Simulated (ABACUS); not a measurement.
# Nb2N (P-3m1) in ABACUS: equation of state, part 2 of 2

ABACUS 3.10.1. Earlier steps stand in the parts before.

**6. Equation of state, PBE, 14.26 Å³/atom (volume scaled by 1.02)**

INPUT

```
INPUT_PARAMETERS
suffix              Nb2N
calculation         scf
basis_type          pw
pseudo_dir          ./
symmetry            1
dft_functional      pbe
ecutwfc             84
pseudo_rcut         10
nspin               1
nbands              20
ks_solver           dav
smearing_method     fd
smearing_sigma      0.00367493
scf_thr             1e-08
scf_nmax            100
mixing_type         broyden
mixing_beta         0.7
cal_force           1
cal_stress          1
kpar                4
```

STRU

```
ATOMIC_SPECIES
Nb 92.9064 Nb.upf
N 14.0070 N.upf

LATTICE_CONSTANT
1.8897261246

LATTICE_VECTORS
3.1783307363 0.0000000000 0.0000000000
-1.5891653681 2.7525151592 0.0000000000
0.0000000000 0.0000000000 4.8888574672

ATOMIC_POSITIONS
Direct

Nb
0.0
2
0.3333333333 0.6666666667 0.7475800000 1 1 1
0.6666666667 0.3333333333 0.2524200000 1 1 1

N
0.0
1
0.0000000000 0.0000000000 0.5000000000 1 1 1
```

KPT

```
K_POINTS
0
Gamma
10 10 6 0 0 0
```

Potentials or basis: PseudoDojo NC SR 0.4.1 PBE standard, plane waves.

Run with:

```
$ OMP_NUM_THREADS=1 mpirun -np 4 abacus > log
```

running log:

```text
ABACUS v3.10.1

               Atomic-orbital Based Ab-initio Computation at UStc

 ------------------------------------------------------------------------------------

 READING GENERAL INFORMATION
                           global_out_dir = OUT.Nb2N/
                           global_in_card = INPUT
                               pseudo_dir = ./
[... 8 lines left out ...]

 READING ATOM TYPE 1
                               atom label = Nb
                      L=0, number of zeta = 1
                      L=1, number of zeta = 1
                      L=2, number of zeta = 1
             number of atom for this type = 2

 READING ATOM TYPE 2
                               atom label = N
                      L=0, number of zeta = 1
                      L=1, number of zeta = 1
                      L=2, number of zeta = 1
             number of atom for this type = 1

                        TOTAL ATOM NUMBER = 3
DIRECT COORDINATES
    atom                   x                   y                   z     mag                  vx                  vy                  vz
taud_Nb1            0.3333333333        0.6666666667        0.7475800000  0.0000        0.0000000000        0.0000000000        0.0000000000
taud_Nb2            0.6666666667        0.3333333333        0.2524200000  0.0000        0.0000000000        0.0000000000        0.0000000000
taud_N1            0.0000000000        0.0000000000        0.5000000000  0.0000        0.0000000000        0.0000000000        0.0000000000

                          Volume (Bohr^3) = 288.624
                             Volume (A^3) = 42.7696

 Lattice vectors: (Cartesian coordinate: in unit of a_0)
             +3.17833                  +0                  +0
             -1.58917            +2.75252                  +0
                   +0                  +0            +4.88886
 Reciprocal vectors: (Cartesian coordinate: in unit of 2 pi/a_0)
            +0.314631           +0.181652                  -0
                   -0           +0.363304                  -0
                   +0                  -0           +0.204547
 The esolver type has been set to : ksdft_pw

                PAO radial cut off (Bohr) = 10

 Read in pseudopotential file is Nb.upf
                     pseudopotential type = NC
[... 223 lines left out ...]

 -------------------------------------------
 SELF-CONSISTENT
 -------------------------------------------
                                 init_chg = atomic

 PW ALGORITHM --------------- ION=   1  ELEC=   1--------------------------------

 Density error is 1.05869902155
                          Error Threshold = 0.01
----------------------------------------------------------
     Energy           Rydberg                 eV
----------------------------------------------------------
 E_KohnSham     -269.5916488742      -3667.9825579042
 E_Harris       -272.9021488278      -3713.0242205026
 E_Fermi        1.3594552389         18.4963374252
----------------------------------------------------------
[... 75 lines left out ...]
 Density error is 3.84233964969e-09
                          Error Threshold = 2.46000522448e-10
----------------------------------------------------------
     Energy           Rydberg                 eV
----------------------------------------------------------
 E_KohnSham     -270.0701889607      -3674.4934298016
 E_KS(sigma->0) -270.0697638060      -3674.4876452752
 E_Harris       -270.0702307405      -3674.4939982450
 E_band         -9.8590988638        -134.1399216929
 E_one_elec     -34.8082011489       -473.5898727557
 E_Hartree      35.5658542055        483.8982714325
 E_xc           -58.2749771652       -792.8717402664
 E_Ewald        -212.5520145427      -2891.9185191593
 E_entropy(-TS) -0.0008503094        -0.0115690528
 E_descf        0.0000000000         0.0000000000
 E_exx          0.0000000000         0.0000000000
 E_Fermi        1.2977872290         17.6573011058
----------------------------------------------------------

 charge density convergence is achieved
 final etot is -3674.4934298 eV
 EFERMI = 17.657301106 eV

 STATE ENERGY(eV) AND OCCUPATIONS    NSPIN == 1
 1/18 kpoint (Cartesian) = 0.0000 0.0000 0.0000 (3777 pws)
       1       -37.9110     0.00333333
       2       -37.7584     0.00333333
       3       -14.4570     0.00333333
       4       -13.7276     0.00333333
       5       -13.7276     0.00333333
       6       -13.5955     0.00333333
[... 122 lines left out ...]
      19        20.6490    1.03417e-28
      20        21.1561    4.07526e-33

[... levels at 12 further k points ...]

------------------------------------------------------------------------------------------
 TOTAL-FORCE (eV/Angstrom)
------------------------------------------------------------------------------------------
                       Nb1         0.0000000000         0.0000000000        -0.3431638595
                       Nb2         0.0000000000         0.0000000000         0.3431638595
                        N1         0.0000000000         0.0000000000         0.0000000000
------------------------------------------------------------------------------------------

----------------------------------------------------------------
 TOTAL-STRESS (KBAR)
----------------------------------------------------------------
       -78.9285839443         0.0000000014         0.0000000000
         0.0000000014       -78.9285839480         0.0000000000
        -0.0000000000         0.0000000000       -71.6332668832
----------------------------------------------------------------
 TOTAL-PRESSURE: -76.496812 KBAR

 --------------------------------------------
 !FINAL_ETOT_IS -3674.4934298015696186 eV
 --------------------------------------------
```

Hardware: 4 MPI ranks of AMD EPYC 7B13 (Zen 3), shared host.

Results:

```
Free energy            : -3674.4934 eV
Pressure               : -7.6 GPa
Largest force          : 0.343 eV/Å
Band gap on the k mesh : none (metal or under the smearing width)
```

Caveat: there are fewer bands than atomic start orbitals, so a level may be missed at k points of high symmetry.

**7. Equation of state, PBE, 14.54 Å³/atom (volume scaled by 1.04)**

INPUT is that of step 6.

Changes to STRU since step 6:

```diff
@@ -8,5 +8,5 @@
 LATTICE_VECTORS
-3.1783307363 0.0000000000 0.0000000000
--1.5891653681 2.7525151592 0.0000000000
-0.0000000000 0.0000000000 4.8888574672
+3.1989698259 0.0000000000 0.0000000000
+-1.5994849129 2.7703891351 0.0000000000
+0.0000000000 0.0000000000 4.9206041844
```

KPT is that of step 6.

Run with:

```
$ OMP_NUM_THREADS=1 mpirun -np 4 abacus > log
```

Hardware: 4 MPI ranks of AMD EPYC 7B13 (Zen 3), shared host.

It converged, with:

```yaml
Free_energy: -3674.4426 eV
Pressure: -11.7 GPa
Largest_force: 0.469 eV/Å
Band_gap_on_the_k_mesh: none (metal or under the smearing width)
```

Caveat: there are fewer bands than atomic start orbitals, so a level may be missed at k points of high symmetry.

**8. Equation of state, PBE, 14.82 Å³/atom (volume scaled by 1.06)**

INPUT is that of step 7.

Changes to STRU since step 7:

```diff
@@ -8,5 +8,5 @@
 LATTICE_VECTORS
-3.1989698259 0.0000000000 0.0000000000
--1.5994849129 2.7703891351 0.0000000000
-0.0000000000 0.0000000000 4.9206041844
+3.2193459793 0.0000000000 0.0000000000
+-1.6096729896 2.7880354016 0.0000000000
+0.0000000000 0.0000000000 4.9519464574
```

KPT is that of step 7.

Run with:

```
$ OMP_NUM_THREADS=1 mpirun -np 4 abacus > log
```

Hardware: 4 MPI ranks of AMD EPYC 7B13 (Zen 3), shared host.

It converged, with:

| Property | Result |
| --- | --- |
| Free energy | -3674.3716 eV |
| Pressure | -15.4 GPa |
| Largest force | 0.584 eV/Å |
| Band gap on the k mesh | none (metal or under the smearing width) |

Caveat: there are fewer bands than atomic start orbitals, so a level may be missed at k points of high symmetry.

**9. Equation of state, PBE**

Potentials or basis: PseudoDojo NC SR 0.4.1 PBE standard, plane waves.

No new run: the results of the series are fitted here.

What came out:

| Item | Value |
| --- | --- |
| Equilibrium volume | 13.80 Å³/atom |
| Bulk modulus at fixed shape and positions | 253 GPa |
| Pressure derivative of the bulk modulus | 4.4 |

Energy against volume, from the lowest point:
```
volume (Å³/atom)  energy (meV/atom)
          13.138              27.06
          13.418               8.32
          13.697               0.00
          13.977               1.02
          14.257              10.43
          14.536              27.35
          14.816              51.03
```

Caveat: the cell was scaled at fixed shape and fractional positions, which overstates the stiffness of a crystal with free parameters, most of all of layers and chains.
